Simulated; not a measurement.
# LuCuTe2 (P-3m1): zero-pressure volume and bulk modulus with BLYP

One table from this session's results is given with a row withheld; the runs are named, their logs left out.

Program: an electronic-structure code. Level of theory: DFT BLYP, scalar-relativistic, plane waves, PAW. These are calculated values, not measurements.

**Starting point**

The structure is trigonal, space group P-3m1 (No. 164). The conventional cell has a = 4.218 Å, b = 4.218 Å, c = 6.638 Å, α = 90.00°, β = 90.00°, γ = 120.00°. Around Cu (site symmetry -3m) lie 6 Te at 2.87 Å. Lu (site symmetry -3m) has 6 Te at 3.03 Å and 2 Cu at 3.32 Å as nearest neighbours. Te (site symmetry 3m) has 3 Cu at 2.87 Å and 3 Lu at 3.03 Å as nearest neighbours.

As a file:

```cif
data_structure
_symmetry_space_group_name_H-M 'P-3m1'
_symmetry_Int_Tables_number 164
_cell_length_a 4.2178
_cell_length_b 4.2178
_cell_length_c 6.6380
_cell_angle_alpha 90.000
_cell_angle_beta 90.000
_cell_angle_gamma 120.000
_cell_volume 102.27
loop_
_atom_site_label
_atom_site_type_symbol
_atom_site_symmetry_multiplicity
_atom_site_Wyckoff_symbol
_atom_site_fract_x
_atom_site_fract_y
_atom_site_fract_z
_atom_site_occupancy
Cu1 Cu 1 b 0.00000 0.00000 0.50000 1
Lu1 Lu 1 a 0.00000 0.00000 0.00000 1
Te1 Te 2 d 0.33333 0.66667 0.27260 1
```

An earlier run at PBE left this cell at 25.566 Å³/atom and -0.17 GPa (6×6×4 mesh), gap on the mesh 0.34 eV.

Set-up of the first run:

The input, input.yaml:

```yaml
crystal:
  lattice:
    - [4.2177597338, 0.0, 0.0]
    - [-2.1088798669, 3.6526870765, 0.0]
    - [0.0, 0.0, 6.6379891826]
  atoms:
    - { symbol: Cu, position: [0.0, 0.0, 0.5] }
    - { symbol: Lu, position: [0.0, 0.0, 0.0] }
    - { symbol: Te, position: [0.3333333333, 0.6666666667, 0.2725999692] }
    - { symbol: Te, position: [0.6666666667, 0.3333333333, 0.7274000308] }
basis:
  ecutwfc: 420
  ecutrho_ratio: 4
kpoints:
  mp_grid: { grid: [6, 6, 4] }
hamiltonian:
  xc: blyp
scf:
  occupations: { method: gaussian, width: 0.05 }
output:
  forces: true
  stress: true
  eigenvalues: true
relax:
  f_tol: 0.02
  max_steps: 40
  cell: { stress_tol: 0.2, fix: [volume] }
```

Launch:

```console
dft run input.yaml --threads 4 --pin off --max-ram 6144MiB --backend cpu --events-out ev --progress --plain --runs-dir out
```

Steps of the session up to this table: At the given cell; Stepping to 26.271 Å³/atom; Stepping to 27.617 Å³/atom; Stepping to 27.620 Å³/atom; Volume × 0.98 of the new zero; Volume × 1.02 of the new zero; Volume × 0.96 of the new zero; Volume × 1.04 of the new zero.

One of the session's tables, all rows but one given; the rest of the session is left out.

It belongs to the step «Energy and pressure against volume». 

| volume (Å³/atom) | energy (meV/atom) | pressure (GPa) |
| --- | --- | --- |
| 26.515 | 6.64 | 2.00 |
| 27.068 | 1.59 | 0.94 |
| 27.620 | 0.00 | 0.00 |
| 28.173 | ? | ? |
| 28.725 | 5.68 | -1.58 |

**Question.** Estimate the row for volume (Å³/atom) = 28.173.

Worked estimate for «energy (meV/atom)». A straight line through the neighbours (27.620, 0.00) and (28.725, 5.68) gives 0.00 + (5.68 − 0.00) × (28.173 − 27.620) / (28.725 − 27.620) = 2.84; a parabola fitted to 3 rows on both sides gives 1.36.

As computed: energy (meV/atom): 1.48; pressure (GPa): -0.84. In «energy (meV/atom)» the line misses by +1.36 and the parabola by -0.12.

Wall time of the runs with 4 atoms in the input, where recorded: PBE fixed-volume relaxation, 11 s; BLYP fixed-volume relaxation (8 runs), 6.5 to 13 s each. They ran on 4 threads of Arm Neoverse V1. The times give a sense of scale, and aren't a controlled comparison. The hosts were shared with other jobs. The program was a development build.
